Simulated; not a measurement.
# Elastic constants of Si (Fd-3m), step by step

```
Si
1.0
     0.00000    2.72208    2.72208
     2.72208    0.00000    2.72208
     2.72208    2.72208    0.00000
Si
2
Direct
  0.25000 0.25000 0.25000
  0.00000 0.00000 0.00000
```

Computed, not measured; unless marked otherwise by r²SCAN, all-electron LAPW, scalar-relativistic. k mesh 8×8×8, strains of ±0.005, fixed occupations, basis error target 1 meV/atom. The cell was relaxed by PAW under this functional.

The cell is cubic and carries a residual pressure of 0.02 GPa at this level. Each strain component that symmetry leaves independent is applied at ±0.005, the ions relax wherever a strain frees them, and the stress (tension positive, GPa) is read. Shears are engineering strains, γ = 2ε.

| strain | size | σxx | σyy | σzz | σyz | σxz | σxy |
| --- | --- | --- | --- | --- | --- | --- | --- |
| xx | -0.005 | -0.8612 | -0.3315 | -0.3315 | 0.0000 | 0.0000 | 0.0000 |
| xx | +0.005 | 0.8169 | 0.2823 | 0.2823 | 0.0000 | 0.0000 | 0.0000 |
| yz | -0.005 | -0.0176 | -0.0195 | -0.0195 | -0.4067 | 0.0000 | 0.0000 |
| yz | +0.005 | -0.0176 | -0.0195 | -0.0195 | 0.4067 | 0.0000 | 0.0000 |

A central difference gives one constant, for example C11 ≈ (0.8169 − (-0.8612))/(0.01) = 167.8 GPa; the program then imposes the crystal's symmetry on the whole matrix.

Q: What are the independent elastic constants?

A: C11 = 167.8, C12 = 61.4, C44 = 81.3 GPa.

Q: Do they meet the Born conditions?

A: C11 − C12 = 106.4, C11 + 2C12 = 290.6 and C44 = 81.3 GPa must all be positive, so the crystal is elastically stable; that says nothing yet of its phonons.

Q: What moduli does a random aggregate of grains have?

A: B = (C11 + 2C12)/3 = 96.9 GPa. G_V = (C11 − C12 + 3C44)/5 = 70.1 and G_R = 5(C11 − C12)C44/(4C44 + 3(C11 − C12)) = 67.1, so G_H = 68.6 GPa. Then E = 9BG/(3B + G) = 166.5 GPa, ν = (3B − 2G)/(6B + 2G) = 0.213 and B/G = 1.41, on the brittle side of Pugh's 1.75 (a rule of thumb, made for metals; it doesn't predict ductility here).

Q: With the density of 2.312 g/cm³, how fast does sound travel, and what Debye temperature follows?

A: 

```csv
direction,slow (m/s),middle (m/s),fast (m/s)
[100],5931,5931,8519
[110],4797,5931,9205
[111],5203,5203,9423
```

The mean of v⁻³ over directions and branches gives v_m = 6000 m/s and θ_D = (ħ/k_B) v_m (6π²n)^(1/3) = 656 K, n being atoms per volume. Young's modulus spans 135 to 191 GPa over directions, and the universal anisotropy index is 0.22.

Q: How far do the constants move if PAW replaces LAPW in the same cell?

A: 

```
constant  LAPW (GPa)  PAW (GPa)  difference
     C11       167.8      168.0         0.2
     C12        61.4       61.7         0.3
     C44        81.3       81.5         0.2
```

Limits of these numbers: the frozen-core PAW files of the compared runs were fitted under PBE, their cores solved anew for this functional.

Of two timed runs behind this (r2SCAN elastic-constant; inputs of 2 atoms), the shorter needed 37 s of wall time and the longer 68 s, on one thread of Arm Neoverse V1. Launch command: `dft run input.yaml --threads 1 --pin off --max-ram 2560MiB --backend cpu --events-out ev --progress --plain --runs-dir out`. The hosts were shared, so the times are rough. The program was a development build.
